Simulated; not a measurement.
Relaxed structure of Al(CH3)2H on the (010) surface of ZrSi, one molecule per 55.6 Å² (the molecule's atoms stand last):

```yaml
crystal:
  lattice:
    - [7.46154, 0.00000, 0.00000]
    - [0.00000, 7.44505, 0.00000]
    - [0.00000, 0.00000, 27.36466]
  atoms:
    - { symbol: Zr, position: [0.37500, 0.50000, 0.29235] }
    - { symbol: Zr, position: [0.37500, 0.00000, 0.29235] }
    - { symbol: Zr, position: [0.87500, 0.50000, 0.29235] }
    - { symbol: Zr, position: [0.87500, 0.00000, 0.29235] }
    - { symbol: Si, position: [0.12500, 0.25000, 0.31658] }
    - { symbol: Si, position: [0.12500, 0.75000, 0.31658] }
    - { symbol: Si, position: [0.62500, 0.25000, 0.31658] }
    - { symbol: Si, position: [0.62500, 0.75000, 0.31658] }
    - { symbol: Si, position: [0.37500, 0.75000, 0.37305] }
    - { symbol: Si, position: [0.37500, 0.25000, 0.37305] }
    - { symbol: Si, position: [0.87500, 0.75000, 0.37305] }
    - { symbol: Si, position: [0.87500, 0.25000, 0.37305] }
    - { symbol: Zr, position: [0.12500, 0.50000, 0.39728] }
    - { symbol: Zr, position: [0.12500, 0.00000, 0.39728] }
    - { symbol: Zr, position: [0.62500, 0.50000, 0.39728] }
    - { symbol: Zr, position: [0.62500, 0.00000, 0.39728] }
    - { symbol: Zr, position: [0.37640, 0.75128, 0.47355] }
    - { symbol: Zr, position: [0.37352, 0.24958, 0.47360] }
    - { symbol: Zr, position: [0.87420, 0.75266, 0.47443] }
    - { symbol: Zr, position: [0.87545, 0.24822, 0.47442] }
    - { symbol: Si, position: [0.12143, 0.50112, 0.49676] }
    - { symbol: Si, position: [0.12560, 0.99755, 0.49909] }
    - { symbol: Si, position: [0.62899, 0.49990, 0.49633] }
    - { symbol: Si, position: [0.62476, 0.00289, 0.49851] }
    - { symbol: Si, position: [0.37611, 0.00143, 0.55851] }
    - { symbol: Si, position: [0.37550, 0.50133, 0.54979] }
    - { symbol: Si, position: [0.87530, 0.00082, 0.56001] }
    - { symbol: Si, position: [0.87642, 0.50121, 0.55643] }
    - { symbol: Zr, position: [0.13483, 0.74362, 0.57840] }
    - { symbol: Zr, position: [0.12927, 0.25354, 0.57579] }
    - { symbol: Zr, position: [0.62274, 0.74756, 0.57255] }
    - { symbol: Zr, position: [0.61615, 0.25952, 0.57704] }
    - { symbol: Al, position: [0.33967, 0.46438, 0.63881] }
    - { symbol: C, position: [0.24616, 0.69167, 0.67260] }
    - { symbol: H, position: [0.15903, 0.63671, 0.70154] }
    - { symbol: H, position: [0.36254, 0.75432, 0.69051] }
    - { symbol: H, position: [0.17163, 0.81212, 0.65890] }
    - { symbol: C, position: [0.56512, 0.37407, 0.67311] }
    - { symbol: H, position: [0.50510, 0.30606, 0.70505] }
    - { symbol: H, position: [0.66609, 0.27325, 0.66038] }
    - { symbol: H, position: [0.64725, 0.48578, 0.68688] }
    - { symbol: H, position: [0.17398, 0.30402, 0.64844] }
```

All numbers below come from DFT PBE+D3(BJ), scalar-relativistic, plane waves, PAW. Cutoff 420 eV; k points 3×3×1 on the computed 42-atom cell (Γ-centred); Gaussian smearing, width 0.10 eV; no spin polarisation. A dipole correction removes the field between periodic images along c.

The slab and the molecular layer are also computed alone at these places. These parts run without spin polarisation, which overstates interaction and deformation alike where bonds are broken.

Question: How does the adsorption energy per molecule split into interaction and deformation?

Answer: E_ads = -3.184 eV: interaction of the rigid parts -4.457 eV, deformation of the slab +0.250 eV, deformation of the molecule with its lateral interactions +1.023 eV.

Question: How much charge moves across the plane at z = 16.65 Å, midway between slab and molecule?

Answer: About 0.09 electrons a cell move down to the slab; half the integral of |Δρ| is 0.95 e.

Wall-clock times, where recorded: PBE+D3(BJ) single point (3 runs, 10 to 42 atoms), 3.6 to 27 s each on 4 threads of Intel Xeon 6975P-C (Granite Rapids); PBE+D3(BJ) cell relaxation (4 atoms), 51 s on 4 threads of Arm Neoverse V1; PBE+D3(BJ) relaxation (4 runs, 10 to 42 atoms), 33 s to 19 min each on 4 threads of Intel Xeon 6975P-C (Granite Rapids). Launch command of the longest: `dft run input.yaml --threads 4 --pin off --max-ram 10240MiB --backend cpu --events-out ev --progress --plain --runs-dir out`. The times give a sense of scale, and aren't a controlled comparison. The hosts were shared, so the times are rough. The program was a development build.
